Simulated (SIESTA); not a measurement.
A run of SIESTA 5.4.2 is set up as follows.

Contents of InRh.fdf:

```
SystemName                      InRh
SystemLabel                     InRh
NumberOfSpecies                 2
NumberOfAtoms                   2
%block ChemicalSpeciesLabel
  1  49 In
  2  45 Rh
%endblock ChemicalSpeciesLabel

UseStructFile                   true

%block kgrid.MonkhorstPack
    6   0   0  0.0
    0   6   0  0.0
    0   0   6  0.0
%endblock kgrid.MonkhorstPack
XC.Functional                   GGA
XC.Authors                      PBE
PAO.BasisSize                   DZP
PAO.EnergyShift                 0.003 Ry
Mesh.Cutoff                     800 Ry
OccupationFunction              FD
ElectronicTemperature           0.05 eV
MaxSCFIterations                120
SCF.MustConverge                false
SCF.Mixer.Method                Pulay
SCF.Mixer.Weight                0.25
SCF.Mixer.History               8
SCF.DM.Tolerance                5.0e-05
SCF.H.Tolerance                 1.0e-03 eV
WriteForces                     true
Charge.Mulliken                 end
MD.TypeOfRun                    CG
MD.Steps                        40
MD.MaxForceTol                  0.04 eV/Ang
MD.MaxDispl                     0.1 Ang
WriteCoorStep                   true
AtomCoorFormatOut               Fractional
MD.VariableCell                 true
MD.MaxStressTol                 0.1 GPa
Target.Pressure                 10 GPa
%block PAO.Basis
  In 4
  n=5 0 2
    6.996 0.000
  n=5 1 2
    9.500 0.000
  n=4 2 2
    4.106 0.000
  n=5 2 1
    9.500
  Rh 5
  n=4 0 2
    2.902 0.000
  n=5 0 2
    8.446 0.000
  n=4 1 2
    3.313 0.000
  n=5 1 1
    8.446
  n=4 2 2
    5.624 0.000
%endblock PAO.Basis
```

InRh.STRUCT_IN

```
   3.1960000000     0.0000000000     0.0000000000
   0.0000000000     3.1960000000     0.0000000000
   0.0000000000     0.0000000000     3.1960000000
2
1  49    0.5000000000     0.5000000000     0.5000000000
2  45    0.0000000000     0.0000000000     0.0000000000
```

Potentials or basis: PseudoDojo 0.4 standard (PBE files), DZP (energy shift 0.003 Ry; two zetas on semicore shells).

Launch:

```bash
$ siesta < InRh.fdf > InRh.out 2>&1
```

Estimate the relaxed cell.

a = 3.185 Å, b = 3.185 Å, c = 3.185 Å, α = 90.00°, β = 90.00°, γ = 90.00°.

What does it give for the band gap on the k mesh?

None (metal or under the smearing width).

Estimate the relaxed volume.

16.15 Å³/atom.

What does it give for the space group after relaxing (to 0.05 Å)?

Pm-3m (No. 221).

Step by step:
```tsv
step	energy change (eV)	largest force (eV/Å)	pressure (GPa)	volume (Å³)
1	0.0000	0.0000	7.82	32.65
2	0.0783	0.0000	15.13	31.53
3	0.0187	0.0000	9.94	32.30
```

Caveat: the basis of atomic orbitals isn't converged, which shifts pressures, moduli and gaps.

Time and hardware: the PBE cell relaxation behind this (2 atoms in its input) took 7.5 min of wall time on one thread of Intel Xeon Platinum 8375C (Ice Lake). The host was shared, so the time is rough.
